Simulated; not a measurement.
Bulk crystal (BaTiO3) after relaxation:

```cif
data_structure
_symmetry_space_group_name_H-M 'Pm-3m'
_symmetry_Int_Tables_number 221
_cell_length_a 3.9699
_cell_length_b 3.9699
_cell_length_c 3.9699
_cell_angle_alpha 90.000
_cell_angle_beta 90.000
_cell_angle_gamma 90.000
_cell_volume 62.56
loop_
_atom_site_label
_atom_site_type_symbol
_atom_site_symmetry_multiplicity
_atom_site_Wyckoff_symbol
_atom_site_fract_x
_atom_site_fract_y
_atom_site_fract_z
_atom_site_occupancy
Ba1 Ba 1 b 0.50000 0.50000 0.50000 1
Ti1 Ti 1 a 0.00000 0.00000 0.00000 1
O1 O 3 d 0.50000 0.00000 0.00000 1
```

Miller indices refer to the conventional cell of Pm-3m (No. 221), a = 3.970 Å, b = 3.970 Å, c = 3.970 Å, α = 90.00°, β = 90.00°, γ = 90.00°. The bulk's gap is 1.82 eV.

The (211) slab of 14 planes, 10.5 Å thick with 15 Å of vacuum as cut; outer planes BaTiO (top) and O (bottom).

Level of theory: DFT PBEsol, scalar-relativistic, plane waves, PAW. Settings: cutoff 420 eV, Γ-centred mesh 5×4×1 on the computed 35-atom cell, Gaussian smearing of 0.05 eV; no spin polarisation. A dipole correction removes the field between periodic images along c.

This cut of an insulator is polar or leaves open shells, so the slab is metallic here; real surfaces compensate by reconstruction or adsorbates. The slab's middle planes relax by over 3 % too, so it holds no bulk-like region.

Results for the relaxed slab:

- Surface energy (mean of both faces): 1.84 J/m²
- Gap of the slab on the mesh: none (metal or semimetal)
- Work function: 2.63 eV (top), 5.35 eV (bottom)
- Dipole of the slab along +c, per cell: 0.58 e·Å

Relaxation lowers the energy by 1.367 J/m² a face; the largest move is 0.531 Å.

```
plane (bottom to top) atoms spacing to next, bulk (Å) relaxed (Å) change (%) rumpling (Å)
                    1     O2                      0.810        0.617       -23.9         0.000
                    2  BaTiO                      0.810        0.934       +15.2         0.475
                    3     O2                      0.810        0.640       -21.1         0.000
                    4  BaTiO                      0.810        1.055       +30.2         0.400
                    5     O2                      0.810        0.712       -12.1         0.000
                    6  BaTiO                      0.810        1.000       +23.4         0.336
                    7     O2                      0.810        0.624       -23.0         0.000
                    8  BaTiO                      0.810        1.071       +32.2         0.180
                    9     O2                      0.810        0.627       -22.6         0.000
                   10  BaTiO                      0.810        0.950       +17.3         0.434
                   11     O2                      0.810        0.831        +2.5         0.000
                   12  BaTiO                      0.810        1.050       +29.5         0.527
                   13     O2                      0.810        0.384       -52.7         0.000
                   14  BaTiO                                                             0.022
```

Spin-orbit coupling is left out, which matters for the bands of heavy elements. Spin polarisation was left out, and a magnetic state may lie lower.

Wall time of the runs, where recorded: PBEsol cell relaxation (5 atoms), 26 s on one thread; PBEsol single point (2 runs, 5 to 35 atoms), 8.6 to 62 s each on 1 to 4 threads; PBEsol relaxation (35 atoms), 7.2 min on 4 threads. They ran on Arm Neoverse V1 or Intel Xeon 6975P-C (Granite Rapids). Launch command of the longest: `dft run input.yaml --threads 4 --pin off --max-ram 10240MiB --backend cpu --events-out ev --progress --plain --runs-dir out`. Each time covers all that its run computed. The hosts were shared, so the times are rough. The program was a development build.
